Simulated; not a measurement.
Convergence test, NbAs2

Method: DFT PBEsol, scalar-relativistic, plane waves, PAW.

```
Nb As
1.0
     4.69048   -1.69021   -0.00849
     4.69504    1.70281   -0.06753
    -3.89322   -0.12325    6.75379
Nb As
2 4
Cartesian
  0.7040 0.0089 1.2510
  4.8156 -0.0982 5.3573
  3.4416 -0.0119 0.6905
  2.1113 -0.2241 5.9361
  6.2795 -0.0311 3.0876
  -0.7103 -0.0198 3.5399
```

```json
{
  "Γ-centred k-mesh": "10×10×4",
  "occupation rule": "Gaussian smearing, 0.1 eV",
  "spin treatment": "unpolarised",
  "valence charge of the PAW sets": "Nb 13, As 15"
}
```

The atoms are held and the plane-wave cutoff is swept. Energies are extrapolated to zero smearing and count from the reference run, 600 eV. The cell was strained and its atoms displaced at random, so that forces don't vanish. Pressure is positive in compression and holds a correction for the finite cutoff (Pulay stress).

Times are rough; the reference took 69 s on 1 thread of Intel(R) Xeon(R) 6975P-C (Granite Rapids), on a shared host, peak memory 1.4 GiB.

Task: Tried: 200, 250, 300, 350, 420, 600 eV. From which plane-wave cutoff on does the energy per atom stay within 100, 10 and 1 meV of the reference?

Result: 300 for 100 meV, 350 for 10 meV, 420 for 1 meV. The reference itself isn't shown to be converged. At 350 eV, where the energy is within 10 meV, force components already agree to within 0.003 eV/Å, where the largest force is 1.412 eV/Å.

```
cutoff (eV)  ΔE (meV/atom) P (GPa) largest change of a force component (eV/Å) plane waves at Γ  wall time (s)
        200           3877    -3.02                                       0.360               665             20
        250            582     0.63                                       0.107               961             25
        300           54.4     0.23                                       0.037              1241             28
        350           4.24     0.00                                       0.003              1603             34
        420           0.75    -0.01                                       0.001              2117             41
        600           0.00    -0.02                                       0.000              3551             69
```